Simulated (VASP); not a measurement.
Input of a VASP 6.6.1 run:

The input INCAR:

```
SYSTEM = GeSe
ALGO = Fast ; EDIFF = 1E-6
ENCUT = 520 ; GGA = PE
ISIF = 2 ; ISMEAR = 0
IVDW = 12 ; LASPH = .TRUE.
LCHARG = .FALSE. ; LREAL = .FALSE.
LWAVE = .FALSE. ; NBANDS = 17
NELM = 100 ; PREC = Accurate
SIGMA = 0.03
```

File KPOINTS:

```
k-points
0
G
  10 10 10
  0 0 0
```

File POSCAR:

```
GeSe
1.0
    0.0000000000      2.8157265540      2.8157265540
    2.8157265540      0.0000000000      2.8157265540
    2.8157265540      2.8157265540      0.0000000000
Ge Se
1 1
Direct
    0.0184956508     -0.0184956508     -0.0184956508
    0.4829894630      0.5170105370      0.5170105370
```

Potentials or basis: VASP PAW PBE potentials, release 64 (Ge_d, Se).

Run with:

```sh
$ cat potpaw_PBE.64/Ge_d/POTCAR potpaw_PBE.64/Se/POTCAR > POTCAR
$ mpirun -np 1 vasp_std > vasp.out
```

**Question.** Estimate the pressure.

**Answer.** -0.6 GPa.

**Question.** Predict the largest force.

**Answer.** 0.006 eV/Å.

**Question.** Estimate the dispersion energy per atom.

**Answer.** -0.345 eV.

**Question.** Estimate the band gap on the k mesh.

**Answer.** 0.68 eV, direct.

Forces on the atoms (eV/Å):
```
Ge  -0.006  0.000  0.000
Se   0.006  0.000  0.000
```

A k mesh can miss the band edges.

Time and hardware: the PBE+D3(BJ) single point behind this (2 atoms in its input) took 36 s of wall time on one MPI rank of Intel Xeon 6975P-C (Granite Rapids). The host was shared with other jobs, which can slow a run.
